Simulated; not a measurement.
Crystal: TaNi3.

```
CELL_PARAMETERS angstrom
-1.81350 1.81350 3.72750
1.81350 -1.81350 3.72750
1.81350 1.81350 -3.72750
ATOMIC_POSITIONS crystal
Ta 0.00000 0.00000 0.00000
Ni 0.50000 0.50000 0.00000
Ni 0.25000 0.75000 0.50000
Ni 0.75000 0.25000 0.50000
```

| Quantity | Value |
| --- | --- |
| Program | unnamed code |
| Task | single point |
| Functional | PBEsol |
| Potentials or basis | built-in PAW |
| Cutoff | 420 eV (not typed: the program's choice for these potentials) |
| k mesh | 10 × 10 × 10 |
| Occupations | fermi-dirac, width 0.05 eV |
| Spin | collinear spin, ferromagnetic start |
| Starting moments | [0.0, 1.0, 1.0, 1.0] μB |

On this cell: pressure -6.8 GPa; largest force under 0.003 eV/Å; net moment 0.00 μB per cell; band gap on the k mesh none (metal or under the smearing width).

The same run follows on a disturbed copy (atoms moved at random, drawn with an rms of 0.05 Å):

```
CELL_PARAMETERS angstrom
-1.81350 1.81350 3.72750
1.81350 -1.81350 3.72750
1.81350 1.81350 -3.72750
ATOMIC_POSITIONS crystal
Ta 0.00710 0.00209 0.00989
Ni 0.48994 0.49835 0.98449
Ni 0.24538 0.75721 0.50505
Ni 0.73319 0.23473 0.46878
```

**Question.** What does the disturbed cell give?

**Answer.** The energy (extrapolated to zero smearing) moves by +14.1 meV/atom; pressure -6.1 GPa; largest force 0.769 eV/Å; net moment 0.00 μB per cell; band gap on the k mesh none (metal or under the smearing width).

Forces in eV/Å, atoms in the order of the input:
```
Ta  -0.225 -0.709 -0.022
Ni   0.090  0.340 -0.122
Ni  -0.458 -0.118  0.087
Ni   0.593  0.486  0.057
```

Stress tensor (GPa, compression positive):
```
-6.24  0.37 -0.61
 0.37 -6.27  0.34
-0.61  0.34 -5.79
```

Caveats: the PAW data sets come from PBE, with cores solved anew for the run's functional, which leaves a small shift of forces and pressure; the starting moments weren't kept.

Timing: of two timed runs behind this (PBEsol single point; inputs of 4 atoms), the shorter needed 27 s of wall time and the longer 3.9 min, on one thread of Intel Xeon at 2.3 GHz. Launch command: `dft run input.yaml --threads 1 --pin off --max-ram 3584MiB --backend cpu --events-out ev --progress --plain --runs-dir out`. The hosts were shared, so the times are rough. The program was a development build.
